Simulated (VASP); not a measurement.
# TiSe₂: options of its dispersion term

TiSe₂, P-3m1 (no. 164), 3 atoms in the cell. PBE with D2; PAW potentials Se, Ti_sv (PBE set). VASP 6.6.1.

Wanted: energy within 2 meV/atom; pressure within 0.1 GPa.

POSCAR:
```
TiSe2
1.0
    3.5360000000      0.0000000000      0.0000000000
   -1.7680000000      3.0622658278      0.0000000000
    0.0000000000      0.0000000000      6.0040000000
Se Ti
2 1
Direct
    0.6666666667      0.3333333333      0.7448000000
    0.3333333333      0.6666666667      0.2552000000
    0.0000000000      0.0000000000      0.0000000000
```

## Inputs of the D2 term

| Inputs of the D2 term | Energy less reference (meV/atom) | Pressure (GPa) | SCF iterations | Time (s) |
|---|---|---|---|---|
| default | 0.0 | 0.39 | 16 | 16 |
| VDW_RADIUS = 15 | 2.6 | 0.43 | 16 | 15 |
| VDW_RADIUS = 25 | 0.5 | 0.39 | 16 | 16 |
| VDW_RADIUS = 80 | -0.1 | 0.39 | 16 | 16 |
| VDW_S6 = 0.6 | 52.1 | 0.63 | 16 | 15 |
| VDW_D = 15.0 | -8.3 | 0.08 | 16 | 14 |
| VDW_D = 30.0 | -0.5 | 1.10 | 16 | 15 |
| VDW_C6 = 12.640 10.800, VDW_R0 = 1.771 1.562 | 0.0 | 0.39 | 16 | 15 |
| VDW_C6 = 15.168 12.960, VDW_R0 = 1.771 1.562 | -52.1 | 0.14 | 16 | 15 |
| VDW_C6 = 10.112 8.640, VDW_R0 = 1.771 1.562 | 52.1 | 0.63 | 16 | 15 |

Chosen: default; no other choice that stays within half of the tolerance saves 30 % of the time.

## The input

INCAR:
```
  PREC = Accurate
  ENCUT = 520
  EDIFF = 1E-7
  ISMEAR = 0
  SIGMA = 0.02
  LREAL = False
  LASPH = True
  ALGO = Normal
  NELM = 100
  ISIF = 2
  LWAVE = False
  LCHARG = False
  IVDW = 1
```

KPOINTS:
```
k-points
0
Gamma
  6 6 3
```

Commands:
```
cat potpaw_PBE.64/Se/POTCAR potpaw_PBE.64/Ti_sv/POTCAR > POTCAR
mpirun -np 1 vasp_std > vasp.out
```

Limits: the k mesh, the cutoff and the smearing weren't tested, and some of these options change the model, not its accuracy.

The chosen input took VASP 6.6.1 16 s on 1 core (AMD EPYC 9R45 (Zen 5)), a shared host.
